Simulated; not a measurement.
**Sensitivity of the gradients in MgSiH6O6 to the input**

Cell: an entry of the Crystallography Open Database (COD; perhaps a calculated or model structure) whose atoms were relaxed with PBE, the cell held.

Space group P2_1 (No. 4); a = 5.1131, b = 5.1898, c = 7.3303 Å, β = 90.03°.

```csv
site,Wyckoff,site symmetry,x,y,z
Mg,2a,1,0.7523,0.5083,0.2510
Si,2a,1,0.2523,0.0081,0.2493
H5,2a,1,0.4602,0.7988,0.4894
H7,2a,1,0.9647,0.7054,0.9856
H9,2a,1,0.3008,0.5439,0.7738
H11,2a,1,0.7722,0.9549,0.7314
H13,2a,1,0.9313,0.8544,0.4486
H15,2a,1,0.4082,0.6902,0.0495
O17,2a,1,0.3703,0.9658,0.4793
O19,2a,1,0.8698,0.5408,0.9798
O21,2a,1,0.8885,0.8119,0.6892
O23,2a,1,0.4398,0.6671,0.8129
O25,2a,1,0.9471,0.8510,0.3135
O27,2a,1,0.3995,0.7053,0.1854
```

One atom of each set is listed.

Reference run. All values are calculated (DFT, PBE, plane waves and PAW, scalar-relativistic, 420 eV cutoff, Γ-centred 4×4×3 k-points, Fermi–Dirac smearing 0.02 eV), not measured.

(1) The input is changed as follows: `magnetization`: not typed → {spin_polarized: true}; `scf.mixing.algorithm`: not typed → anderson; `scf.mixing.beta`: not typed → 0.7; `scf.mixing.ndim`: not typed → 4. What happens to V_zz (10²¹ V/m²) and η?

## Answers

(1) 

| site | V_zz reference | η reference | V_zz changed | η changed |
| --- | --- | --- | --- | --- |
| Mg | 0.54 | 0.35 | 0.54 | 0.35 |
| Si | 0.67 | 0.68 | 0.67 | 0.68 |
| H5 | 3.53 | 0.10 | 3.53 | 0.10 |
| H7 | 3.55 | 0.09 | 3.55 | 0.09 |
| H11 | 2.83 | 0.09 | 2.83 | 0.09 |
| H15 | 2.88 | 0.10 | 2.88 | 0.10 |
| O17 | 10.87 | 0.95 | 10.87 | 0.95 |
| O19 | 10.88 | 0.91 | 10.88 | 0.91 |
| O21 | 8.91 | 0.94 | 8.91 | 0.94 |
| O23 | 9.15 | 0.94 | 9.15 | 0.94 |
| O25 | 9.67 | 0.91 | 9.67 | 0.91 |
| O27 | 9.60 | 0.94 | 9.60 | 0.94 |

All printed values agree. The table leaves out 2 of the 14 sites, with |V_zz| up to 3.11; their tensors move by 0.01 at most along any direction. New warnings: seeded moment not kept, stability check not made.

On the reference run: The database entry as given showed forces above 3 eV/Å or a pressure above 30 GPa, though relaxing it moves no atom far.

Cost: of two timed runs behind this (inputs of 28 atoms), the shorter took 3.5 min of wall time and the longer 3.8 min, on one thread of Intel Xeon Platinum 8375C (Ice Lake). Launch command: `dft run input.yaml --threads 1 --pin off --max-ram 3072MiB --backend cpu --events-out ev --progress --plain --runs-dir out`. The hosts were shared, and the program was a development build.
